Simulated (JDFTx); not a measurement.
## ThS under changes of volume

One of the cells (23.389 Å³/atom); the others are scaled copies at fixed shape and fractional positions:

```
CELL_PARAMETERS angstrom
0.00000 2.85982 2.85982
2.85982 0.00000 2.85982
2.85982 2.85982 0.00000
ATOMIC_POSITIONS crystal
Th 0.00000 0.00000 0.00000
S 0.50000 0.50000 0.50000
```

* Program: JDFTx 1.7.0 (patched build)
* Functional: PBE
* Potentials or basis: unnamed-code-NC-SR-PBE (Th) + PseudoDojo-SR-PBE-0.5-standard (S)
* Cutoff: 952 eV
* Density cutoff: 7619 eV
* k mesh: 8 × 8 × 8
* Occupations: fermi-dirac, width 0.05 eV
* Spin: no spin polarisation

| volume (Å³/atom) | energy over the lowest point (meV/atom) | pressure (GPa) |
| --- | --- | --- |
| 22.013 | 33.31 | 8.2 |
| 22.472 | 14.23 | 5.2 |
| 22.931 | 3.41 | 2.5 |
| 23.389 | 0.00 | 0.0 |
| 23.848 | 3.24 | -2.2 |
| 24.306 | ? | ? |

Problem. What does the run at 24.306 Å³/atom give?

Solution. Energy over the lowest point 12.44 meV/atom; pressure -4.2 GPa.

Worked out: A Birch-Murnaghan fit of order 3 (a polynomial in V^(-2/3)) to the other rows has its minimum at 23.39 Å³/atom with B0 = V·E''(V) = 118 GPa and B' = 4.5. It gives 12.44 meV/atom at 24.306 Å³/atom, against the run's 12.44, and -dE/dV = -4.2 GPa, against -4.2.

Energies are extrapolated to zero smearing.

Run times: 6 timed runs behind this (PBE equation of state; inputs of 2 atoms) took 77 s to 2.3 min of wall time each (median 2.1 min), on one thread of Intel Xeon 6975P-C (Granite Rapids). Launch command: `jdftx -c 1 -i ThS.in -o ThS.out`. The hosts were shared with other jobs, which can slow a run.
